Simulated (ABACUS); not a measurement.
A run of ABACUS 3.10.1 is set up as follows.

The input run_abacus.py:

```python
"""ABACUS run from a structure file: ASE reads it, the script writes STRU, KPT and INPUT."""
import re
import subprocess
from ase.io import read
from ase.units import Bohr

atoms = read("CeO2.cif")
atoms = atoms[(-atoms.numbers).argsort(kind="stable")]  # ABACUS lists atoms element by element
pseudo = {'Ce': 'Ce.upf', 'O': 'O.upf'}
orbital = {}
magmoms = None
kmesh = [6, 6, 6]
params = {
    'suffix': 'CeO2',
    'calculation': 'scf',
    'basis_type': 'pw',
    'pseudo_dir': './',
    'symmetry': 1,
    'dft_functional': 'pbesol',
    'ecutwfc': 84,
    'pseudo_rcut': 10,
    'nspin': 1,
    'nbands': 22,
    'ks_solver': 'dav',
    'smearing_method': 'fd',
    'smearing_sigma': 0.00367493,
    'scf_thr': 1e-08,
    'scf_nmax': 100,
    'mixing_type': 'broyden',
    'mixing_beta': 0.7,
    'cal_force': 1,
    'cal_stress': 1,
    'out_chg': 1,
    'out_pot': 2,
    'out_elf': 1,
}

symbols = atoms.get_chemical_symbols()
elements = list(dict.fromkeys(symbols))
lines = ["ATOMIC_SPECIES"] + [f"{e} {atoms.get_masses()[symbols.index(e)]:.4f} {pseudo[e]}" for e in elements]
if orbital:
    lines += ["", "NUMERICAL_ORBITAL"] + [orbital[e] for e in elements]
lines += ["", "LATTICE_CONSTANT", f"{1 / Bohr:.10f}", "", "LATTICE_VECTORS"]
lines += [" ".join(f"{x:.10f}" for x in v) for v in atoms.cell]
lines += ["", "ATOMIC_POSITIONS", "Direct"]
for e in elements:
    lines += ["", e, "0.0", str(symbols.count(e))]
    for i, p in enumerate(atoms.get_scaled_positions(wrap=False)):
        if symbols[i] == e:
            mag = "" if magmoms is None else " mag " + " ".join(str(x) for x in (magmoms[i] if isinstance(magmoms[i], list) else [magmoms[i]]))
            lines.append(" ".join(f"{x:.10f}" for x in p) + " 1 1 1" + mag)
open("STRU", "w").write("\n".join(lines) + "\n")
open("KPT", "w").write("K_POINTS\n0\nGamma\n%d %d %d 0 0 0\n" % tuple(kmesh))
open("INPUT", "w").write("INPUT_PARAMETERS\n" + "".join(f"{k:<20s}{v}\n" for k, v in params.items()))

done = subprocess.run(['mpirun', '-np', '4', 'abacus'])
if done.returncode:
    raise SystemExit(done.returncode)
log = open("OUT.CeO2/running_scf.log").read()
print("final energy (eV):", re.findall(r"FINAL_ETOT_IS (\S+)", log))
```

The input CeO2.cif:

```cif
data_CeO2
_cell_length_a 3.82353850
_cell_length_b 3.82353850
_cell_length_c 3.82353850
_cell_angle_alpha 60.00000000
_cell_angle_beta 60.00000000
_cell_angle_gamma 60.00000000
_space_group_name_H-M_alt 'P1'
_space_group_name_Hall 'P 1'
_space_group_IT_number 1
loop_
_space_group_symop_operation_xyz
'x,y,z'
loop_
_atom_site_label
_atom_site_type_symbol
_atom_site_symmetry_multiplicity
_atom_site_Wyckoff_symbol
_atom_site_fract_x
_atom_site_fract_y
_atom_site_fract_z
_atom_site_occupancy
Ce1 Ce 1 a 0.0000000000 0.0000000000 0.0000000000 1
O1 O 1 a 0.7500000000 0.7500000000 0.7500000000 1
O2 O 1 a 0.2500000000 0.2500000000 0.2500000000 1
```

Potentials or basis: PseudoDojo NC SR 0.4.1 PBE standard, lanthanides 3+ (f in core), plane waves.

The run is started by

```console
$ OMP_NUM_THREADS=1 python run_abacus.py > log
```

(1) Predict the band gap on the k mesh.

Answers

(1) none (metal or under the smearing width).

Caveat: the 4f electrons are frozen in the core as for a trivalent ion, so they carry no moment and show no levels; an odd number of electrons without spin polarisation forces a metal; a magnetic or distorted state may lie lower; the run has no spin polarisation.

**Measured values to compare with.**

From “Strengths of covalent bonds in LnO2 determined from O K-edge XANES spectra using a Hubbard model”, 2023, pmc:10646950, for a bulk crystal of CeO2: band gap 3.23 ± 0.05 eV (optical).

Against the measured gap of CeO2, 3.23 eV (optical; quoted in “Strengths of covalent bonds in LnO2 determined from O K-edge XANES spectra using a Hubbard model”, 2023, pmc:10646950), the calculated 0.00 eV is off by -3.23 eV. So large a miss can be the level of theory's own, or it may mean another phase, state or a wrong row. 3 values of this kind are on record (3.23 to 3.27 eV); this one was drawn at random among those near their median, those with a stated uncertainty first. Spin-orbit coupling on Ce is left out. The value is that of PBEsol on a finite k mesh, which can miss the band edges, without temperature or zero-point motion. Semilocal functionals fall short of measured gaps as a rule.

The PBEsol band structure behind this (3 atoms in its input) took 11 s on 4 MPI ranks of AMD EPYC 7R43 (Zen 3). The host was shared with other jobs, which can slow a run.
